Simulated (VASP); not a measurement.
# Find the fault: Zn, elastic tensor from stress against strain

Zn, P6_3/mmc (no. 194), 2 atoms in the cell. PBE, elastic tensor from stress against strain; PAW potentials Zn (PBE set).

The run ends normally, but its results are wrong: elastic constants off by up to 28 % of the largest value.

The input:

INCAR:
```
PREC = Low
ENCUT = 410
EDIFF = 1E-4
ISMEAR = 1
SIGMA = 0.2
LREAL = F
LASPH = T
ALGO = Normal
NELM = 120
LWAVE = F
LCHARG = F
GGA = PE
ISIF = 2
KPAR = 4
IBRION = 2
NSW = 30
EDIFFG = -0.002
```

KPOINTS:
```
Automatic mesh
0
Gamma
  22 22 10
  0 0 0
```

POSCAR.step1:
```
Zn
 1.0000000000000000
     2.6370317667223633    0.0000000000000000    0.0000000000000000
    -1.3185158833611816    2.2839648970535449    0.0000000000000000
     0.0000000000000000    0.0000000000000000    5.1114679425545626
 Zn
   2
Direct
  0.6666666667000029  0.3333333332999970  0.7500000000000001
  0.3333333332999970  0.6666666667000030  0.2500000000000000
```

POSCAR.step2:
```
Zn
 1.0000000000000000
     2.6375592258216178    0.0000000000000000    0.0000000000000000
    -1.3187796129108089    2.2839648970535449    0.0000000000000000
     0.0000000000000000    0.0000000000000000    5.1114679425545626
 Zn
   2
Direct
  0.6666666667000030  0.3333333332999970  0.7500000000000001
  0.3333333332999970  0.6666666667000030  0.2500000000000000
```

POSCAR.step3:
```
Zn
 1.0000000000000000
     2.6372954962719906    0.0000000000000000    0.0000000000000000
    -1.3186477481359953    2.2837365005638395    0.0000000000000000
     0.0000000000000000    0.0000000000000000    5.1114679425545626
 Zn
   2
Direct
  0.6666666667000030  0.3333333332999970  0.7500000000000001
  0.3333333332999970  0.6666666667000030  0.2500000000000000
```

POSCAR.step4:
```
Zn
 1.0000000000000000
     2.6372954962719906    0.0000000000000000    0.0000000000000000
    -1.3186477481359953    2.2841932935432503    0.0000000000000000
     0.0000000000000000    0.0000000000000000    5.1114679425545626
 Zn
   2
Direct
  0.6666666667000030  0.3333333332999970  0.7500000000000001
  0.3333333332999970  0.6666666667000030  0.2500000000000000
```

POSCAR.step5:
```
Zn
 1.0000000000000000
     2.6372954962719906    0.0000000000000000    0.0000000000000000
    -1.3186477481359953    2.2839648970535449    0.0000000000000000
     0.0000000000000000    0.0000000000000000    5.1109567957603073
 Zn
   2
Direct
  0.6666666667000030  0.3333333332999970  0.7500000000000000
  0.3333333332999970  0.6666666667000030  0.2500000000000000
```

POSCAR.step6:
```
Zn
 1.0000000000000000
     2.6372954962719906    0.0000000000000000    0.0000000000000000
    -1.3186477481359953    2.2839648970535449    0.0000000000000000
     0.0000000000000000    0.0000000000000000    5.1119790893488180
 Zn
   2
Direct
  0.6666666667000030  0.3333333332999970  0.7500000000000001
  0.3333333332999970  0.6666666667000030  0.2500000000000000
```

POSCAR.step7:
```
Zn
 1.0000000000000000
     2.6372954962719906    0.0000000000000000    0.0000000000000000
    -1.3186477481359953    2.2839648970535449   -0.0001141982448527
     0.0000000000000000   -0.0002555733971277    5.1114679425545626
 Zn
   2
Direct
  0.6666666667000030  0.3333333332999970  0.7500000000000000
  0.3333333332999970  0.6666666667000030  0.2500000000000000
```

POSCAR.step8:
```
Zn
 1.0000000000000000
     2.6372954962719906    0.0000000000000000    0.0000000000000000
    -1.3186477481359953    2.2839648970535449    0.0001141982448527
     0.0000000000000000    0.0002555733971277    5.1114679425545626
 Zn
   2
Direct
  0.6666666667000030  0.3333333332999970  0.7500000000000001
  0.3333333332999970  0.6666666667000030  0.2500000000000000
```

POSCAR.step9:
```
Zn
 1.0000000000000000
     2.6372954962719906    0.0000000000000000   -0.0001318647748136
    -1.3186477481359953    2.2839648970535449    0.0000659323874068
    -0.0002555733971277    0.0000000000000000    5.1114679425545626
 Zn
   2
Direct
  0.6666666667000030  0.3333333332999970  0.7500000000000001
  0.3333333332999970  0.6666666667000030  0.2500000000000000
```

POSCAR.step10:
```
Zn
 1.0000000000000000
     2.6372954962719906    0.0000000000000000    0.0001318647748136
    -1.3186477481359953    2.2839648970535449   -0.0000659323874068
     0.0002555733971277    0.0000000000000000    5.1114679425545626
 Zn
   2
Direct
  0.6666666667000030  0.3333333332999970  0.7500000000000000
  0.3333333332999970  0.6666666667000030  0.2500000000000000
```

POSCAR.step11:
```
Zn
 1.0000000000000000
     2.6372954962719906   -0.0001318647748136    0.0000000000000000
    -1.3187619463808480    2.2840308294409515    0.0000000000000000
     0.0000000000000000    0.0000000000000000    5.1114679425545626
 Zn
   2
Direct
  0.6666666667000030  0.3333333332999970  0.7500000000000001
  0.3333333332999970  0.6666666667000031  0.2500000000000000
```

POSCAR.step12:
```
Zn
 1.0000000000000000
     2.6372954962719906    0.0001318647748136    0.0000000000000000
    -1.3185335498911426    2.2838989646661383    0.0000000000000000
     0.0000000000000000    0.0000000000000000    5.1114679425545626
 Zn
   2
Direct
  0.6666666667000030  0.3333333332999970  0.7500000000000001
  0.3333333332999970  0.6666666667000030  0.2500000000000000
```

Commands (each step's output is kept before the next begins):
```
cat potpaw_PBE.64/Zn/POTCAR > POTCAR
cp POSCAR.step1 POSCAR
mpirun -np 4 vasp_std > vasp.out
rm WAVECAR CHG
cp POSCAR.step2 POSCAR
mpirun -np 4 vasp_std > vasp.out
rm WAVECAR CHG
cp POSCAR.step3 POSCAR
mpirun -np 4 vasp_std > vasp.out
rm WAVECAR CHG
cp POSCAR.step4 POSCAR
mpirun -np 4 vasp_std > vasp.out
rm WAVECAR CHG
cp POSCAR.step5 POSCAR
mpirun -np 4 vasp_std > vasp.out
rm WAVECAR CHG
cp POSCAR.step6 POSCAR
mpirun -np 4 vasp_std > vasp.out
rm WAVECAR CHG
cp POSCAR.step7 POSCAR
mpirun -np 4 vasp_std > vasp.out
rm WAVECAR CHG
cp POSCAR.step8 POSCAR
mpirun -np 4 vasp_std > vasp.out
rm WAVECAR CHG
cp POSCAR.step9 POSCAR
mpirun -np 4 vasp_std > vasp.out
rm WAVECAR CHG
cp POSCAR.step10 POSCAR
mpirun -np 4 vasp_std > vasp.out
rm WAVECAR CHG
cp POSCAR.step11 POSCAR
mpirun -np 4 vasp_std > vasp.out
rm WAVECAR CHG
cp POSCAR.step12 POSCAR
mpirun -np 4 vasp_std > vasp.out
```

## Answer

Cause: strain smaller than the noise of the stress.

Strain step: 0.0001 becomes 0.005.

Changes that mend it:
```
(all steps)
- PREC = Low
- EDIFF = 0.0001
+ PREC = Accurate
+ EDIFF = 1e-07
(POSCAR.step1)
-     2.6370317667223633    0.0000000000000000    0.0000000000000000
-    -1.3185158833611816    2.2839648970535449    0.0000000000000000
+     2.6241090187906306    0.0000000000000000    0.0000000000000000
+    -1.3120545093953153    2.2839648970535449    0.0000000000000000
(POSCAR.step10)
-     2.6372954962719906    0.0000000000000000    0.0001318647748136
-    -1.3186477481359953    2.2839648970535449   -0.0000659323874068
-     0.0002555733971277    0.0000000000000000    5.1114679425545626
+     2.6372954962719906    0.0000000000000000    0.0065932387406800
+    -1.3186477481359953    2.2839648970535449   -0.0032966193703400
+     0.0127786698563864    0.0000000000000000    5.1114679425545626
-  0.6666666667000030  0.3333333332999970  0.7500000000000000
+  0.6666666667000030  0.3333333332999970  0.7500000000000001
(POSCAR.step11)
-     2.6372954962719906   -0.0001318647748136    0.0000000000000000
-    -1.3187619463808480    2.2840308294409515    0.0000000000000000
+     2.6372954962719906   -0.0065932387406800    0.0000000000000000
+    -1.3243576603786291    2.2872615164238850    0.0000000000000000
-  0.6666666667000030  0.3333333332999970  0.7500000000000001
-  0.3333333332999970  0.6666666667000031  0.2500000000000000
+  0.6666666667000030  0.3333333332999969  0.7500000000000001
+  0.3333333332999970  0.6666666667000030  0.2500000000000000
(POSCAR.step12)
-     2.6372954962719906    0.0001318647748136    0.0000000000000000
-    -1.3185335498911426    2.2838989646661383    0.0000000000000000
+     2.6372954962719906    0.0065932387406800    0.0000000000000000
+    -1.3129378358933614    2.2806682776832048    0.0000000000000000
-  0.6666666667000030  0.3333333332999970  0.7500000000000001
-  0.3333333332999970  0.6666666667000030  0.2500000000000000
+  0.6666666667000030  0.3333333332999971  0.7500000000000001
+  0.3333333332999970  0.6666666667000031  0.2500000000000000
(POSCAR.step2)
-     2.6375592258216178    0.0000000000000000    0.0000000000000000
-    -1.3187796129108089    2.2839648970535449    0.0000000000000000
+     2.6504819737533500    0.0000000000000000    0.0000000000000000
+    -1.3252409868766750    2.2839648970535449    0.0000000000000000
(POSCAR.step3)
-    -1.3186477481359953    2.2837365005638395    0.0000000000000000
+    -1.3186477481359953    2.2725450725682772    0.0000000000000000
-  0.6666666667000030  0.3333333332999970  0.7500000000000001
+  0.6666666667000030  0.3333333332999969  0.7500000000000001
(POSCAR.step4)
-    -1.3186477481359953    2.2841932935432503    0.0000000000000000
+    -1.3186477481359953    2.2953847215388126    0.0000000000000000
-  0.6666666667000030  0.3333333332999970  0.7500000000000001
+  0.6666666667000030  0.3333333332999969  0.7500000000000001
(POSCAR.step5)
-     0.0000000000000000    0.0000000000000000    5.1109567957603073
+     0.0000000000000000    0.0000000000000000    5.0859106028417900
-  0.6666666667000030  0.3333333332999970  0.7500000000000000
+  0.6666666667000030  0.3333333332999970  0.7500000000000002
(POSCAR.step6)
-     0.0000000000000000    0.0000000000000000    5.1119790893488180
+     0.0000000000000000    0.0000000000000000    5.1370252822673352
-  0.6666666667000030  0.3333333332999970  0.7500000000000001
+  0.6666666667000030  0.3333333332999970  0.7500000000000000
(POSCAR.step7)
-    -1.3186477481359953    2.2839648970535449   -0.0001141982448527
-     0.0000000000000000   -0.0002555733971277    5.1114679425545626
+    -1.3186477481359953    2.2839648970535449   -0.0057099122426339
+     0.0000000000000000   -0.0127786698563864    5.1114679425545626
(POSCAR.step8)
-    -1.3186477481359953    2.2839648970535449    0.0001141982448527
-     0.0000000000000000    0.0002555733971277    5.1114679425545626
+    -1.3186477481359953    2.2839648970535449    0.0057099122426339
+     0.0000000000000000    0.0127786698563864    5.1114679425545626
(POSCAR.step9)
-     2.6372954962719906    0.0000000000000000   -0.0001318647748136
-    -1.3186477481359953    2.2839648970535449    0.0000659323874068
-    -0.0002555733971277    0.0000000000000000    5.1114679425545626
+     2.6372954962719906    0.0000000000000000   -0.0065932387406800
+    -1.3186477481359953    2.2839648970535449    0.0032966193703400
+    -0.0127786698563864    0.0000000000000000    5.1114679425545626
```

The working inputs serve as the yardstick here. Their own meshes and cutoffs needn't be converged.

Cost: 3 timed runs behind this (inputs of 2 atoms) took 8.1 min to 2.9 h of wall time each, on 4 MPI ranks of Intel Xeon Platinum 8259CL (Skylake/Cascade Lake). Of these: PBE relaxation, 2.9 h. The hosts were shared with other jobs, which can slow a run.
